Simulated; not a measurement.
LuBi:

```
Bi Lu
1.0
     0.00000    3.10197    3.10197
     3.10197    0.00000    3.10197
     3.10197    3.10197    0.00000
Bi Lu
1 1
Cartesian
  0.0000 0.0000 0.0000
  3.1020 3.1020 3.1020
```

The cell comes from a database or a generator and needn't be the stable form of this composition.

Base run:

* Program: an electronic-structure code
* Functional: PBEsol
* Potentials or basis: all-electron LAPW, inner shells corrected to Dirac's equation
* Cutoff: 216 eV
* Density cutoff: 864 eV
* Basis error allowed: 0.001 eV/atom
* k mesh: 8 × 8 × 8
* Occupations: fermi-dirac, width 0.05 eV
* Spin: no spin polarisation

Its results: pressure -1.9 GPa.

Q: After a change of settings the same cell gave: pressure 2.4 GPa. Which change was it?
A. potentials or basis from all-electron LAPW, inner shells corrected to Dirac's equation to all-electron PAW datasets made for the crystal
B. potentials or basis from all-electron LAPW, inner shells corrected to Dirac's equation to all-electron LAPW, scalar-relativistic
C. potentials or basis from all-electron LAPW, inner shells corrected to Dirac's equation to all-electron LAPW, scalar-relativistic; occupations from fermi-dirac, width 0.05 eV to gaussian, width 0.1 eV
D. potentials or basis from all-electron LAPW, inner shells corrected to Dirac's equation to all-electron LAPW, non-relativistic

A: D.

Caveats: relativity is left out, which matters for the heavier elements (some runs).

Not every run made on this cell is shown here.

Run times: 7 timed runs behind this (inputs of 2 atoms) took 12 to 26 s of wall time each (median 14 s), on one thread of various AMD EPYC, Arm Neoverse and Intel Xeon processors. Of these: PBEsol band structure (5 runs), 12 to 21 s each; PBEsol single point, 16 s. This isn't a like-for-like benchmark. The hosts were shared, so the times are rough. The program was a development build.
